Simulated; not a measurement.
# Ac: equation of state with PBE+U

Crystal: Ac.

```xyz
1
Lattice="0.0000 2.6555 2.6555 2.6555 0.0000 2.6555 2.6555 2.6555 0.0000" Properties=species:S:1:pos:R:3 pbc="T T T"
Ac    0.0000    0.0000    0.0000
```

| Quantity | Value |
| --- | --- |
| Program | unnamed code |
| Task | equation of state |
| Functional | PBE |
| Potentials or basis | all-electron LAPW, relativistic spinors |
| Basis error allowed | 0.0005 eV/atom |
| k mesh | 7 × 7 × 7 |
| Occupations | fermi-dirac, width 0.1 eV |
| Spin | spin-orbit coupling, no magnetisation |
| Hubbard terms | Ac f U = 4 eV |
| Start of the occupations | auto |
| Double counting | fll |
| Hubbard projectors | ortho-atomic |

```json
{
 "Equilibrium volume": "outside the volumes run"
}
```

Energy against volume, from the lowest point:
```tsv
volume (Å³/atom)	energy (meV/atom)
35.953	226.57
36.702	170.59
37.451	120.40
38.201	75.52
38.950	35.51
39.699	0.00
```

All runs of the series together: 50 s on 2 threads of Intel(R) Xeon(R) Platinum 8488C (Sapphire Rapids), on a shared host.

Caveat: U is the effective U less J, on atomic orbitals that reach past the spheres; the U is typed as a test and isn't derived for this compound.
